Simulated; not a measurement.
MgRh, DFT, LDA, all-electron LAPW, scalar-relativistic, run on 1 thread of Intel(R) Xeon(R) 6975P-C (Granite Rapids) on a shared host.

The cell comes from COD entry 1539836, which wasn't checked; take it as a given geometry. The listed cell was then made from it by scaling, straining or moving an atom.

Command: `dft run input.yaml --threads 1 --pin off --max-ram 3072MiB --backend cpu --events-out ev --progress --plain --runs-dir out`

```yaml
crystal:
  lattice:
    - [3.1094964211, 0.0, 0.0]
    - [0.0, 3.1094964211, 0.0]
    - [0.0, 0.0, 3.1094964211]
  atoms:
    - { symbol: Mg, position: [0.0, 0.0, 0.0] }
    - { symbol: Rh, position: [0.5, 0.5, 0.5] }
kpoints:
  mp_grid: { grid: [13, 13, 13] }
  band_path:
    path:
      - [0.0, 0.0, 0.0]
      - [0.0, 0.5, 0.0]
      - [0.5, 0.5, 0.0]
      - [0.0, 0.0, 0.0]
      - [0.5, 0.5, 0.5]
      - [0.0, 0.5, 0.0]
      - [0.5, 0.5, 0.5]
      - [0.5, 0.5, 0.0]
    npoints: 5
scf:
  occupations: { method: fermi_dirac, width: 0.05 }
hamiltonian:
  xc: lda
  pseudopotentials: { kind: all_electron, lapw: { basis_error: 0.00025 } }
output:
  forces: true
  stress: true
  eigenvalues: true
```

Problem. How large is the problem that the program sets up?

Solution. 84 irreducible k-points, 257 plane waves at Γ, 23 bands.

Problem. About how long does it take, and how much memory does it use?

Solution. 9.9 s of wall time for 7 SCF iterations, with a peak of 0.46 GiB. Times on shared machines scatter by tens of per cent.
